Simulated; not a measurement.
A 2-atom cell of NaCl started from a crystallographic database, relaxed with r2SCAN, was run under altered settings. All numbers are computed, without spin polarisation but where a row says otherwise.

```yaml
crystal:
  lattice:
    - [0.00000, 2.80273, 2.80273]
    - [2.80273, 0.00000, 2.80273]
    - [2.80273, 2.80273, 0.00000]
  atoms:
    - { symbol: Na, position: [0.00000, 0.00000, 0.00000] }
    - { symbol: Cl, position: [0.50000, 0.50000, 0.50000] }
```

The base run's other keys:
```yaml
kpoints:
  mp_grid: { grid: [4, 4, 4] }
hamiltonian:
  xc: hse06
scf:
  occupations: { method: fixed }
  n_extra_bands: 4
```

It takes 9 iterations with 869 plane waves at 420 eV and 8 k points, and leaves a mean stress of +0.70 GPa. The gap over this mesh is 6.560 eV. It ran on 4 threads of Arm Neoverse N1 (shared host).

Outcomes, with energy and stress as changes against the base:
```csv
setting,outcome,ΔF (meV/atom),Δ mean stress (GPa),gap on the mesh (eV),iterations,wall time
"PBE hybrid, exx coeff 1.0, omega 0.5 1/Å",converged,–,-1.3,8.213,14,6.3 s
"PBE hybrid, exx coeff 0.1, omega 0.3 1/Å",converged,–,+0.4,5.629,9,5.2 s
"PBE hybrid, exx coeff 0.15, omega 0.2078 1/Å",converged,–,+0.2,6.002,9,5.2 s
"PBE hybrid, exx coeff 0.05, omega 0.3 1/Å",converged,–,+0.5,5.403,9,5 s
"PBE hybrid, exx coeff 1.5, omega 0.2078 1/Å",refused,–,–,–,–,0.05 s
basis.ecutrho_ratio: 8,converged,0.0,0.0,6.560,9,6 s
```
A dash marks a value that wasn't obtained or can't be compared. Stress is positive in compression. The base took 5.3 s.

- PBE hybrid, exx coeff 1.0, omega 0.5 1/Å. That is 100 % exact exchange, screened with ω = 0.5 1/Å, against HSE06's 25 % screened at 0.208 1/Å. The mean stress moves by -1.3 GPa and the gap on the mesh by +1.653 eV (to 8.213). Totals of different functionals aren't comparable.
- PBE hybrid, exx coeff 0.1, omega 0.3 1/Å. That is 10 % exact exchange, screened with ω = 0.3 1/Å, against HSE06's 25 % screened at 0.208 1/Å. The mean stress moves by +0.4 GPa and the gap on the mesh by -0.931 eV (to 5.629). Totals of different functionals aren't comparable.
- PBE hybrid, exx coeff 0.15, omega 0.2078 1/Å. That is 15 % exact exchange, screened with ω = 0.2078 1/Å, against HSE06's 25 % screened at 0.208 1/Å. The mean stress moves by +0.2 GPa and the gap on the mesh by -0.558 eV (to 6.002). Totals of different functionals aren't comparable.
- PBE hybrid, exx coeff 0.05, omega 0.3 1/Å. That is 5 % exact exchange, screened with ω = 0.3 1/Å, against HSE06's 25 % screened at 0.208 1/Å. The mean stress moves by +0.5 GPa and the gap on the mesh by -1.157 eV (to 5.403). Totals of different functionals aren't comparable.
- PBE hybrid, exx coeff 1.5, omega 0.2078 1/Å. The program doesn't start. Error: invalid value for `hamiltonian.xc.exx.coeff`: must be finite and in (0, 1]; got 1.5

Within 1 meV an atom, 0.1 GPa and 0.005 eV of the base stay: basis.ecutrho_ratio: 8.

The program warns that its thresholds are loose for a hybrid's stress.

The meshes of the hybrids are coarse, so their gaps aren't converged to the digits shown.
